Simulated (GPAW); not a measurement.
Here is a GPAW 26.7.0 calculation.

The input run.py:

```python
import numpy as np
from ase import Atoms
from ase.dft.bandgap import bandgap
from ase.io import write
from gpaw import GPAW, PW
from gpaw.response.df import DielectricFunction

atoms = Atoms(['As', 'Al'],
              cell=[[0.0, 2.8304, 2.8304],
                    [2.8304, 0.0, 2.8304],
                    [2.8304, 2.8304, 0.0]],
              scaled_positions=[[0.75, 0.75, 0.75],
                                [0.0, 0.0, 0.0]],
              pbc=True)

calc = GPAW(mode=PW(400),
            xc='LDA',
            kpts={'size': (7, 7, 7), 'gamma': True},
            occupations={'name': 'fermi-dirac', 'width': 0.001},
            nbands=11,
            convergence={'density': 1e-06},
            maxiter=150,
            txt='gpaw.txt')
atoms.calc = calc
energy = atoms.get_potential_energy()
calc.write('gs.gpw')
write('result.traj', atoms)
print(f'Energy: {energy:.6f} eV')
print('Fermi level:', round(calc.get_fermi_level(), 4), 'eV')
print(f'Gap: {bandgap(calc)[0]:.4f} eV, direct: {bandgap(calc, direct=True)[0]:.4f} eV')

for size in [(20, 20, 20)]:
    name = 'x'.join(str(n) for n in size)
    dense = calc.fixed_density(kpts={'size': size, 'gamma': True},
                               nbands=30, convergence={'bands': 24, 'eigenstates': 1e-7},
                               update_fermi_level=True, txt=f'dense-{name}.txt')
    dense.write(f'{name}.gpw', mode='all')
    df = DielectricFunction(f'{name}.gpw', frequencies=np.array([0.0]), hilbert=False, eta=0.001,
                            ecut=80, nbands=24, intraband=False, txt=f'df-{name}.txt')
    for xc in ['RPA']:
        for direction in ['x', 'y', 'z', [0, 1, 1], [1, 0, 1], [1, 1, 0]]:
            e0, e = df.get_macroscopic_dielectric_constant(xc=xc, direction=direction)
            print(f'{name} {xc} {direction}: {e0:.4f} without, {e:.4f} with local fields')
```

Potentials or basis: the program's PAW data sets (release 1.2.1) made for this functional, pw.

Launch:

```bash
$ OMP_NUM_THREADS=1 python run.py
```

(1) What does it give for the electronic dielectric tensor (diagonal)?

(2) Estimate the band gap on the k mesh.

Results:

(1) 8.89.

(2) 1.45 eV, indirect (least direct gap 1.87 eV).

Caveat: the long-wavelength limit can be off by a per cent or two.

**The experiment to reproduce.**

A printed reference work, textbook reports, for a bulk crystal of AlAs: high-frequency dielectric constant 8.16.

A measured high-frequency dielectric constant of AlAs is 8.16 (a printed reference work, textbook); the calculated 8.89 misses it by +9.0 %.

Time and hardware: a run of the GPAW calculation behind this (2 atoms in its input) needed 99 s of wall time on one thread of Arm Neoverse V1. The host was shared, so the time is rough.
